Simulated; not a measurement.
Write the native input for the program that does the following.

| Property | Result |
| --- | --- |
| Task | band structure |
| Functional | PBE0 |
| Potentials or basis | built-in PAW |
| Cutoff | 420 eV (not typed: the program's choice for these potentials) |
| k mesh | 6 × 6 × 4 |
| Occupations | fermi-dirac, width 0.05 eV |
| Spin | no spin polarisation |
| Path | [["G", "M", "K", "G", "A", "L", "H", "A"], ["L", "M"], ["K", "H"]] |
| Points for each segment of the path | 4 |

HfSeS:

```
CELL_PARAMETERS angstrom
3.70204 0.00000 0.00000
-1.85102 3.20606 0.00000
0.00000 0.00000 6.28316
ATOMIC_POSITIONS crystal
Hf 0.00000 0.00000 0.98812
Se 0.33333 0.66667 0.24248
S 0.66667 0.33333 0.76939
```

The cell comes from a database or a generator and needn't be the stable form of this composition.

One way to write it, as run:

input

```
crystal:
  lattice:
    - [3.7020407655, 0.0, 0.0]
    - [-1.8510203828, 3.2060613488, 0.0]
    - [0.0, 0.0, 6.2831612907]
  atoms:
    - { symbol: Hf, position: [0.0, 0.0, 0.98812109] }
    - { symbol: Se, position: [0.3333333333, 0.6666666667, 0.24248426] }
    - { symbol: S, position: [0.6666666667, 0.3333333333, 0.76939465] }
hamiltonian:
  xc: pbe0
  pseudopotentials: { kind: paw }
kpoints:
  mp_grid: { grid: [6, 6, 4] }
  band_path:
    path:
      - [[0.0, 0.0, 0.0], [0.5, 0.0, 0.0], [0.3333333333, 0.3333333333, 0.0], [0.0, 0.0, 0.0], [0.0, 0.0, 0.5], [0.5, 0.0, 0.5], [0.3333333333, 0.3333333333, 0.5], [0.0, 0.0, 0.5]]
      - [[0.5, 0.0, 0.5], [0.5, 0.0, 0.0]]
      - [[0.3333333333, 0.3333333333, 0.0], [0.3333333333, 0.3333333333, 0.5]]
    npoints: 4
scf:
  occupations: { method: fermi_dirac, width: 0.05 }
  n_extra_bands: 7
output:
  forces: true
  stress: true
  eigenvalues: true
  fatbands: false
```

It gave:

* Pressure: 1.0 GPa
* Largest force: 0.101 eV/Å
* Band gap on the k mesh: 2.18 eV, indirect (least direct gap 3.14 eV)
* Band gap along the path: 2.18 eV, indirect (least direct gap 3.14 eV)

Caveat: spin-orbit coupling is left out, which moves the levels of the heavy elements; this functional lacks dispersion, which binds the layers, so the pressure and a relaxed spacing across them are unreliable; the PAW data sets come from PBE, with cores solved anew for the run's functional, which leaves a small shift of forces and pressure; the thresholds are loose for stress.

Wall time 91 s on 1 × NVIDIA H100 80GB HBM3 with 2 threads of AMD EPYC 7R13 Processor (Zen 3), on a shared host, peak memory 3.3 GiB.
